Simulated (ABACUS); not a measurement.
Crystal: RbCl.

```xyz
2
Lattice="3.9360 0.0000 0.0000 0.0000 3.9360 0.0000 0.0000 0.0000 3.9360" Properties=species:S:1:pos:R:3 pbc="T T T"
Rb    0.0000    0.0000    0.0000
Cl    1.9680    1.9680    1.9680
```

Measurements of this composition are mostly on another form, of space group No. 225.

```yaml
Program: ABACUS 3.10.1
Task: single point
Functional: PBE
Potentials_or_basis: PseudoDojo NC SR 0.4.1 PBE standard
Cutoff: 789 eV
Density_cutoff: 3157 eV
Basis: plane waves
k_mesh: 7 × 7 × 7
Occupations: fermi-dirac, width 0.05 eV
Spin: no spin polarisation
```

On this cell: pressure 0.9 GPa; largest force zero by symmetry; band gap on the k mesh 4.99 eV, indirect (least direct gap 5.06 eV).

The same run follows on a disturbed copy (atoms moved at random, drawn with an rms of 0.05 Å):

```xyz
2
Lattice="3.9360 0.0000 0.0000 0.0000 3.9360 0.0000 0.0000 0.0000 3.9360" Properties=species:S:1:pos:R:3 pbc="T T T"
Rb    0.0272    0.0395   -0.0233
Cl    1.9982    2.0258    2.0123
```

**Question.** What does the disturbed cell give?

**Answer.** The energy moves by +1.1 meV/atom; pressure 1.0 GPa; largest force 0.064 eV/Å; band gap on the k mesh 4.99 eV, indirect (least direct gap 5.06 eV).

Forces on the atoms (eV/Å):
```
Rb   0.003  0.017  0.061
Cl  -0.003 -0.017 -0.061
```

Caveats: an odd mesh through Γ misses points on the zone boundary, where band edges often lie.

Run times: of two timed runs behind this (PBE single point; inputs of 2 atoms), the shorter needed 3 s of wall time and the longer 21 s, on 4 MPI ranks of Intel Xeon Platinum 8488C (Sapphire Rapids). Launch command: `OMP_NUM_THREADS=1 mpirun -np 4 abacus > log`. The hosts were shared with other jobs, which can slow a run.
